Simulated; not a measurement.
## Equation of state of HgF

Space group I4/mmm (No. 139). a = 3.660 Å, b = 3.660 Å, c = 10.900 Å, α = 90.00°, β = 90.00°, γ = 90.00°
```
atom  site  symmetry       x       y       z
  Hg    4e       4mm  0.0000  0.0000  0.1110
   F    4e       4mm  0.0000  0.0000  0.3230
```

The runs use the primitive cell with vectors (-1.830, 1.830, 5.450), (1.830, -1.830, 5.450), (1.830, 1.830, -5.450) Å, to which the k mesh refers.

The cell comes from COD entry 9008977, which wasn't checked; take it as a given geometry.

Spin–orbit coupling is left out, though it moves levels of the heavy atoms by tenths of an eV or more.

Methods: DFT, PBEsol, all-electron LAPW, scalar-relativistic; DFT, PBEsol, PAW with the program's default frozen-core files, scalar-relativistic.

For LAPW: a Γ-centred 10×10×10 k mesh, Fermi–Dirac smearing of 0.02 eV, basis error target 1 meV/atom, no spin polarisation. PAW takes a cutoff of 420 eV at this cell (files made with PBE, cores remade for this functional). The runs share mesh, smearing and spin set-up. Plane-wave (PAW) pressures include the program's estimate of the Pulay term.

The cell above is scaled evenly, with fractional coordinates and shape held.

```tsv
V/V(cell)	V (Å³/atom)	P, LAPW (GPa)	P, PAW (GPa)	gap on the k mesh, LAPW (eV)	free energy over the lowest listed, PAW (meV/atom)
0.9400	17.156	4.55	4.54	1.44	12.9
0.9600	17.521	2.64	2.64	1.40	4.7
0.9800	17.886	0.96	0.96	1.35	0.7
0.9900	18.069	0.19	0.19	1.33	0.0
1.0000	18.252	-0.52	-0.52	1.31	0.2
1.0100	18.434	?	?	?	?
1.0200	18.617	-1.83	-1.83	1.27	2.9
1.0400	18.982	-2.98	-2.98	1.23	8.4
1.0600	19.347	-4.00	-3.99	1.19	16.4
```

**Question.** Fill in the row V/V(cell) = 1.0100.

**Answer.** P, LAPW (GPa) = -1.20, P, PAW (GPa) = -1.20, gap on the k mesh, LAPW (eV) = 1.29, free energy over the lowest listed, PAW (meV/atom) = 1.2.

**Question.** What do Birch–Murnaghan fits to the pressures give?

**Answer.** LAPW: V0 = 18.12 Å³/atom, B0 = 72 GPa, B0′ = 5.3; PAW: V0 = 18.12 Å³/atom, B0 = 72 GPa, B0′ = 5.3.

PAW's V0 lies 0.00 % from the all-electron value and its B0 -0.2 %. With shape and internal coordinates held, B0 is an upper bound to the relaxed modulus.

Cost: 18 timed runs behind this (inputs of 4 atoms) needed 11 s to 5.8 min of wall time each (median 2 min), on one thread of Arm Neoverse V2. Launch command: `dft run input.yaml --threads 1 --pin off --max-ram 4096MiB --backend cpu --events-out ev --progress --plain --runs-dir out`. The hosts were shared, so the times are rough. The program was a development build.
